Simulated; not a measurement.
# NaHO (Cmcm): equation of state with a fit from a Python script

A script is to give an equation of state with a fit; the system is NaHO (Cmcm).

Computed with an electronic-structure code through its Python package. Level of theory: DFT LDA, plane waves, PAW.

**1. The system**

Symmetry: Cmcm, No. 63, orthorhombic system. The conventional cell has a = 3.369 Å, b = 10.903 Å, c = 3.353 Å, α = 90.00°, β = 90.00°, γ = 90.00°. Around Na (site symmetry m2m) lie 5 O at 2.28 to 2.40 Å. H (site symmetry m2m) is surrounded by 1 O at 0.97 Å. O (site symmetry m2m) has 1 H at 0.97 Å in its first shell of neighbours.

The script holds or builds the structure itself.

**2. The script**

naho_eos.py

```python
"""Bulk modulus of NaHO from an E(V) curve."""

import dft as az
import numpy as np
from scipy.optimize import curve_fit

VECTORS = np.array([
    [1.68429, -5.45126, 0.0],
    [1.68429, 5.45126, 0.0],
    [0.0, 0.0, 3.35314],
])
SITES = [
    ("Na", [0.33931, 0.66069, 0.25]),
    ("Na", [0.66069, 0.33931, 0.75]),
    ("H", [0.04196, 0.95804, 0.25]),
    ("H", [0.95804, 0.04196, 0.75]),
    ("O", [0.86953, 0.13047, 0.75]),
    ("O", [0.13047, 0.86953, 0.25]),
]


def crystal_on(cell):
    crystal = az.Crystal(lattice=az.Lattice.of(cell))
    for symbol, position in SITES:
        crystal = crystal.atom(symbol, position)
    return crystal

def vinet(v, e0, v0, b0, b1):
    eta = (v / v0) ** (1 / 3)
    return e0 + 2 * b0 * v0 / (b1 - 1) ** 2 * (2 - (5 + 3 * b1 * (eta - 1) - 3 * eta) * np.exp(-1.5 * (b1 - 1) * (eta - 1)))


def main() -> None:
    # scale the volume, keep shape and fractions
    volumes, energies, pressures = [], [], []
    for scale in np.linspace(0.9, 1.1, 9):
        cell = VECTORS * scale ** (1 / 3)
        calculation = (
            crystal_on(cell).calculation()
            .occupations("fixed")
            .functional("lda")
            .basis(500)  # plane waves up to this kinetic energy
            .kpoints(8, 8, 8)  # sampling of the Brillouin zone
            .stress()
        )
        rep = calculation.run(threads=1, pin="off").report
        volumes.append(abs(np.linalg.det(cell)) / len(SITES))
        energies.append(rep["free_energy_ev"] / len(SITES))
        pressures.append(np.trace(rep["stress_gpa"]) / 3)
        print(f"V = {volumes[-1]:8.4f} A^3/atom  F = {energies[-1]:.5f} eV/atom  P = {pressures[-1]:8.3f} GPa")

    guess = (min(energies), volumes[int(np.argmin(energies))], 0.5, 4.5)
    (e0, v0, b0, b1), _ = curve_fit(vinet, np.array(volumes), np.array(energies), p0=guess, maxfev=20000)
    print(f"Vinet fit: V0 = {v0:.4f} A^3/atom, B0 = {160.21766 * b0:.1f} GPa, B1 = {b1:.2f}")
    print("largest residual", round(1000 * float(np.abs(vinet(np.array(volumes), e0, v0, b0, b1) - energies).max()), 3), "meV/atom")


if __name__ == "__main__":
    main()
```

**3. The run**

On the command line:

```console
python naho_eos.py
```

The log of the run:

```text
V =   9.2361 A^3/atom  F = -679.65791 eV/atom  P =    6.865 GPa
V =   9.4926 A^3/atom  F = -679.66687 eV/atom  P =    4.379 GPa
V =   9.7492 A^3/atom  F = -679.67210 eV/atom  P =    2.196 GPa
V =  10.0057 A^3/atom  F = -679.67405 eV/atom  P =    0.276 GPa
V =  10.2623 A^3/atom  F = -679.67311 eV/atom  P =   -1.414 GPa
V =  10.5188 A^3/atom  F = -679.66962 eV/atom  P =   -2.904 GPa
V =  10.7754 A^3/atom  F = -679.66390 eV/atom  P =   -4.217 GPa
V =  11.0320 A^3/atom  F = -679.65620 eV/atom  P =   -5.376 GPa
V =  11.2885 A^3/atom  F = -679.64676 eV/atom  P =   -6.398 GPa
Vinet fit: V0 = 10.0457 A^3/atom, B0 = 69.2 GPa, B1 = 3.95
largest residual 0.005 meV/atom
```

It took 80 s on 1 thread of Arm Neoverse V1, shared host; peak memory 0.53 GiB.

**4. The runs side by side**

From the records of these 9 runs:

| run | volume (Å³/atom) | energy from run 4 (meV/atom) | pressure (GPa) | gap on the mesh (eV) | SCF cycles | CPU time (s) |
| --- | --- | --- | --- | --- | --- | --- |
| 1 | 9.236 | 16.13 | 6.86 | 3.28 | 7 | 7.4 |
| 2 | 9.493 | 7.17 | 4.38 | 3.18 | 7 | 7.3 |
| 3 | 9.749 | 1.95 | 2.20 | 3.08 | 7 | 8.2 |
| 4 | 10.006 | 0.00 | 0.28 | 2.99 | 7 | 8.2 |
| 5 | 10.262 | 0.94 | -1.41 | 2.90 | 7 | 8.3 |
| 6 | 10.519 | 4.42 | -2.90 | 2.82 | 7 | 9.1 |
| 7 | 10.775 | 10.15 | -4.22 | 2.74 | 7 | 9.1 |
| 8 | 11.032 | 17.85 | -5.38 | 2.67 | 7 | 10 |
| 9 | 11.289 | 27.29 | -6.40 | 2.60 | 7 | 10 |

**5. Summary of results**

```
                      quantity           value
                 runs compared               9
               range of energy  27.29 meV/atom
lowest point, volume (Å³/atom)          10.006
      equilibrium volume (fit)   10.05 Å³/atom
            bulk modulus (fit)          69 GPa
```

In words: A third-order Birch-Murnaghan fit through the 9 points (the script's own form differs a little) has its minimum at 10.05 Å³ an atom, 2.1 % below the typed cell, with a bulk modulus of 69 GPa and dB/dP = 4.0. From that minimum the energy rises by 16.2 meV an atom on the compressed side and 27.3 meV on the expanded side. Caveats:
- Shape and fractional positions are held along the curve, so the bulk modulus is an upper value where they are free to relax, by a factor of two or more in layered or hydrogen-bonded cells.
- Pressure is positive in compression.
- The structure comes from a database of computed cells and needn't be a stable or known phase.
